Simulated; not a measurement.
## CuPt under changes of volume

One of the cells (13.644 Å³/atom); the others are scaled copies at fixed shape and fractional positions:

```xyz
2
Lattice="1.3623 0.7865 4.2445 -1.3623 0.7865 4.2445 0.0000 -1.5730 4.2445" Properties=species:S:1:pos:R:3 pbc="T T T"
Pt    0.0000    0.0000    6.3667
Cu    0.0000    0.0000    0.0000
```

The cell comes from a database or a generator and needn't be the stable form of this composition.

| Quantity | Value |
| --- | --- |
| Program | unnamed code |
| Functional | PBE0 |
| Potentials or basis | built-in PAW |
| Cutoff | 420 eV (not typed: the program's choice for these potentials) |
| k mesh | 6 × 6 × 6 |
| Occupations | fermi-dirac, width 0.05 eV |
| Spin | no spin polarisation |

| volume (Å³/atom) | energy over the lowest point (meV/atom) | pressure (GPa) |
| --- | --- | --- |
| 12.825 | 43.29 | 16.1 |
| 13.098 | 20.91 | 10.4 |
| 13.371 | 5.99 | 5.8 |
| 13.644 | 0.00 | 1.3 |
| 13.916 | 1.28 | -2.7 |
| 14.189 | 8.91 | -6.2 |
| 14.462 | ? | ? |

Problem. What does the run at 14.462 Å³/atom give?

Solution. Energy over the lowest point 22.13 meV/atom; pressure -9.3 GPa.

Worked out: A Birch-Murnaghan fit of order 3 (a polynomial in V^(-2/3)) to the other rows has its minimum at 13.74 Å³/atom with B0 = V·E''(V) = 213 GPa (rough, since the energies scatter) at fixed shape and positions, which overstates the stiffness. It gives 23.29 meV/atom at 14.462 Å³/atom, against the run's 22.13, and -dE/dV = -10.2 GPa, against -9.3.

Energies are extrapolated to zero smearing.

Caveats: all runs use coarse meshes; the PAW data sets come from PBE, with cores solved anew for the run's functional, which leaves a small shift of forces and pressure; the thresholds are loose for stress.

Time and hardware: 7 timed runs behind this (PBE0 single point; inputs of 2 atoms) took 99 s to 2.2 min of wall time each (median 2 min), on 2 threads of Intel Xeon at 2.5 GHz (Skylake/Cascade Lake). Launch command: `dft run input.yaml --threads 2 --pin off --max-ram 5632MiB --backend cpu --events-out ev --progress --plain --runs-dir out`. The hosts were shared, so the times are rough. The program was a development build.
